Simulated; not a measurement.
Charge transition levels of the Co on the Ga site in GaN, term by term

All numbers below come from an electronic-structure code, DFT PBE, scalar-relativistic, plane waves, PAW. Run with 420 eV cutoff, 2×2×2 k-mesh, shifted by half a step, Gaussian smearing of 0.01 eV, collinear spin.

Host crystal, relaxed:

```
Ga N
1.0
     0.00000    2.27424    2.27424
     2.27424    0.00000    2.27424
     2.27424    2.27424    0.00000
Ga N
1 1
Direct
  0.00000 0.00000 0.00000
  0.75000 0.75000 0.75000
```

The Co on the Ga site was set at (0.000, 0.000, 0.000) of the host cell, in a supercell of 32 sites (376 Å³), relaxed at fixed cell in each charge q, from a start with the atoms near it displaced at random. The host's Kohn–Sham gap is 1.54 eV and its static dielectric constant 11.0 (mean). For each charge: the supercell's free energy over the neutral one with q electrons exchanged at the valence band top, F(q) − F(0) + qE_v; the image-charge term; and the term that aligns the potential far from the defect with the host's.

```csv
q,F(q) − F(0) + qE_v (eV),image charge (eV),alignment (eV)
+1,-0.591,0.262,-0.017
0,0.000,0.000,0.000
-1,0.960,0.262,0.009
```

Question: Add the terms and find the levels between neighbouring charges, ε(q/q′) = [A(q′) − A(q)]/(q − q′), with and without the two corrections.

Answer: A(q): -0.346 eV for +1, 0.000 eV for 0, 1.231 eV for -1.
```csv
level,corrected (eV over E_v),uncorrected (eV)
(+1/0),0.35,0.59
(0/-1),1.23,0.96
```

As a check, a point charge in a simple cubic cell of this volume has q²αe²/(2εL) = 0.257 q² eV (e² = 14.40 eV Å, α = 2.837, L = 7.22 Å); the shape of the real cell can change it somewhat. The term grows as q², so it pushes donor levels down and acceptor levels up. The program doubts the alignment for q = +1, -1, so levels beside it are uncertain by about that term.

Question: Which of these charges is lowest with the Fermi level at the valence band top, at mid-gap and at the conduction band bottom?

Answer: The line A(q) + qE_F that lies lowest gives the charge: +1 at E_F = 0.00 eV, 0 at E_F = 0.77 eV, -1 at E_F = 1.54 eV. In charge +1 the cell has partly filled levels, from a carrier spread over the host's bands, a defect level that the small cell broadens into a band, or a degenerate defect level, so the levels beside it are doubtful. Charges beyond those computed could lie lower near the band edges.

Question: The neutral defect forms at 2.96 eV with atoms taken from and returned to the elements. What are the formation energies at those three Fermi levels, and what share of sites would hold the defect at 1200 K with E_F at mid-gap, if the host still stood at that temperature?

Answer: E_f = E_f(0) + A(q) + qE_F = 2.61, 2.96, 2.65 eV. In the dilute limit the share is exp(−E_f/k_BT) = exp(−2.960/0.1034) = 3.7×10⁻¹³, leaving out degeneracy and vibrational entropy. Both elements stand at their elemental potentials, a limit that the host or competing compounds often put out of reach. The small cell and the narrow Kohn–Sham gap leave errors of tenths of an eV or more, which change the share by orders of magnitude.

This zinc-blende form isn't the usual stable structure of the compound.

Run times: 7 of the runs behind this (inputs of 2 to 32 atoms) needed 4 s to 7.5 min of wall time each (median 45 s), on 1 to 4 threads of Arm Neoverse V1 or Arm Neoverse V2 (where recorded). Of these: PBE single point, 6 s on 4 threads; PBE relaxation (3 runs), 2.7 to 7.5 min each on 4 threads. Launch command of the longest: `dft run input.yaml --threads 4 --pin off --max-ram 10240MiB --backend cpu --events-out ev --progress --plain --runs-dir out`. Each time covers all that its run computed. Some machines were shared with other jobs. The program was a development build.
